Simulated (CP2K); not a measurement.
## Mg2Ge under changes of volume

One of the cells (21.621 Å³/atom); the others are scaled copies at fixed shape and fractional positions:

```
CELL_PARAMETERS angstrom
4.50993 0.00000 0.00000
2.25496 3.90571 0.00000
2.25496 1.30190 3.68234
ATOMIC_POSITIONS crystal
Ge 0.00000 0.00000 0.00000
Mg 0.75000 0.75000 0.75000
Mg 0.25000 0.25000 0.25000
```

```yaml
Program: CP2K 2026.2
Functional: PBEsol
Potentials_or_basis: POTENTIAL_UZH Ge GTH-PBE-q4, Mg GTH-PBE-q10; TZVP-MOLOPT-PBE-GTH basis
Density_cutoff: 19048 eV
k_mesh: 7 × 7 × 7
Occupations: fermi-dirac, width 0.05 eV
Spin: no spin polarisation
```

| volume (Å³/atom) | energy over the lowest point (meV/atom) | pressure (GPa) | gap on the mesh (eV) |
| --- | --- | --- | --- |
| 20.324 | 32.87 | 5.8 | 0.41 |
| 20.756 | 20.75 | 4.3 | 0.44 |
| 21.188 | ? | ? | ? |
| 21.621 | 4.33 | 1.8 | 0.49 |
| 22.053 | 0.80 | 0.8 | 0.48 |
| 22.486 | 0.00 | -0.2 | 0.44 |
| 22.918 | 1.65 | -1.0 | 0.40 |

**Question.** What does the run at 21.188 Å³/atom give?

**Answer.** Energy over the lowest point 10.90 meV/atom; pressure 3.0 GPa; gap on the mesh 0.47 eV.

Worked out: A Birch-Murnaghan fit of order 3 (a polynomial in V^(-2/3)) to the other rows has its minimum at 22.41 Å³/atom with B0 = V·E''(V) = 54 GPa (rough, since the energies scatter). It gives 11.14 meV/atom at 21.188 Å³/atom, against the run's 10.90, and -dE/dV = 3.0 GPa, against 3.0. 

Energies are extrapolated to zero smearing.

Caveats: the potentials were made for another functional, which shifts forces and pressure; an odd mesh through Γ misses points on the zone boundary, where band edges often lie; the basis of atomic orbitals isn't converged, which shifts pressures, moduli and gaps. Spin-orbit coupling on Ge is left out.

Run times: 7 timed runs behind this (PBEsol single point; inputs of 3 atoms) needed 55 to 64 s of wall time each (median 61 s), on one thread of Intel Xeon Platinum 8259CL (Skylake/Cascade Lake). Launch command: `OMP_NUM_THREADS=1 cp2k.psmp -i mg2ge_eos.inp -o mg2ge_eos.out`. The hosts were shared with other jobs, which can slow a run.
